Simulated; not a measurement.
Write the native input for the program that does the following.

```
Task                                : band structure
Functional                          : LDA
Potentials or basis                 : built-in PAW
Cutoff                              : 420 eV (not typed: the program's choice for these potentials)
k mesh                              : 9 × 5 × 5
Occupations                         : fermi-dirac, width 0.05 eV
Spin                                : no spin polarisation
Hubbard terms                       : Cu d U = 6 eV
Path                                : [["X", "G", "Y"], ["L", "G", "Z"], ["N", "G", "M"], ["R", "G"]]
Points for each segment of the path : 10
Hubbard projectors                  : ortho-atomic (the default)
Double counting                     : fll (the default)
```

The system is CuO.

```
Cu O
1.0
     2.34185   -1.71130    0.00000
    -1.49182   -1.71130   -5.05787
     2.34185    5.13390    0.00000
Cu O
4 4
Direct
  0.32133 0.95658 0.29054
  0.67867 0.04342 0.70946
  0.32256 0.52186 0.68365
  0.67744 0.47814 0.31635
  0.41767 0.70732 0.00990
  0.41393 0.79268 0.65850
  0.22494 0.34817 0.07342
  0.94346 0.15183 0.25818
```

The cell isn't the ideal one: a zone-boundary wave of random shape, sigma 0.4 Å.

These files were run (other wordings do the same):

input.yaml

```yaml
crystal:
  lattice:
    - [2.34185, -1.7113, 0.0]
    - [-1.49182, -1.7113, -5.05787]
    - [2.34185, 5.1339, 0.0]
  atoms:
    - { symbol: Cu, position: [0.32132716, 0.95657656, 0.29054178] }
    - { symbol: Cu, position: [0.67867284, 0.04342344, 0.70945822] }
    - { symbol: Cu, position: [0.3225567, 0.52186451, 0.68364633] }
    - { symbol: Cu, position: [0.6774433, 0.47813549, 0.31635367] }
    - { symbol: O, position: [0.41767164, 0.70732048, 0.00989985] }
    - { symbol: O, position: [0.41392836, 0.79267952, 0.65850015] }
    - { symbol: O, position: [0.22493959, 0.34816805, 0.07342398] }
    - { symbol: O, position: [0.94346041, 0.15183195, 0.25817602] }
hamiltonian:
  xc: lda
  pseudopotentials: { kind: paw }
  hubbard: { sites: [{ species: Cu, l: d, u_eff: 6.0 }] }
kpoints:
  mp_grid: { grid: [9, 5, 5] }
  band_path:
    path:
      - [[0.5, 0.0, 0.0], [0.0, 0.0, 0.0], [0.0, -0.5, 0.0]]
      - [[0.5, -0.5, 0.0], [0.0, 0.0, 0.0], [0.0, 0.5, -0.5]]
      - [[0.5, 0.5, -0.5], [0.0, 0.0, 0.0], [0.0, 0.0, -0.5]]
      - [[0.5, 0.0, -0.5], [0.0, 0.0, 0.0]]
    npoints: 10
scf:
  occupations: { method: fermi_dirac, width: 0.05 }
  n_extra_bands: 20
output:
  forces: true
  stress: true
  eigenvalues: true
  fatbands: false
  write_density: true
  write_potential: true
  elf: true
  volumetric_format: npy
```

Potentials or basis: built-in PAW.

Launch:

```bash
$ dft run input.yaml --threads 4 --pin off --max-ram 11264MiB --backend cpu --events-out ev --progress --plain --runs-dir out
```

Results of the run:

The pressure is 43.2 GPa, the largest force is 15.939 eV/Å and the band gap on the k mesh is none (metal or under the smearing width).

Caveat: the pressure on the cell as given is tens of GPa; the pressure holds a Pulay correction of +0.9 GPa for the finite cutoff; the run has no spin polarisation; U without spin polarisation on a metal has little footing; the PAW data sets come from PBE, with cores solved anew for the run's functional, which leaves a small shift of forces and pressure; forces of over 1 eV/Å show positions far from the minimum, so gaps and moduli don't describe the material at rest.

It took 51 s on 4 threads of Arm Neoverse V2, on a shared host, peak memory 1 GiB.
